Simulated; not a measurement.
The system is Mo2N.

```xyz
3
Lattice="1.4408 0.8318 5.0021 -1.4408 0.8318 5.0021 0.0000 -1.6637 5.0021" Properties=species:S:1:pos:R:3 pbc="T T T"
Mo    0.0000    0.0000   11.3614
Mo    0.0000    0.0000    3.6449
N     0.0000    0.0000    0.0000
```

The cell comes from a database or a generator and needn't be the stable form of this composition.

Base run:

| Quantity | Value |
| --- | --- |
| Program | unnamed code |
| Functional | LDA |
| Potentials or basis | all-electron LAPW, scalar-relativistic |
| Cutoff | 310 eV |
| Density cutoff | 1241 eV |
| Basis error allowed | 0.002 eV/atom |
| k mesh | 11 × 11 × 11 |
| Occupations | fermi-dirac, width 0.05 eV |
| Spin | no spin polarisation |

Its results: pressure -12.3 GPa; largest force 0.376 eV/Å.

Q: After a change of settings the same cell gave: pressure -1.0 GPa; largest force 0.006 eV/Å. Which change was it?
A. functional from LDA to r2SCAN
B. functional from LDA to PBEsol; basis error allowed from 0.002 eV/atom to 0.001 eV/atom
C. functional from LDA to PBEsol; potentials or basis from all-electron LAPW, scalar-relativistic to all-electron PAW datasets made for the crystal
D. functional from LDA to PBEsol

A: A.

Not every run made on this cell is shown here.

Timing: 9 timed runs behind this (inputs of 3 atoms) took 11 to 59 s of wall time each (median 40 s), on 2 threads of Arm Neoverse V1 or Arm Neoverse V2. Among them: LDA band structure, 34 s; r2SCAN band structure, 38 s; PBEsol single point, 40 s. The times give a sense of scale, and aren't a controlled comparison. The hosts were shared with other jobs. The program was a development build.
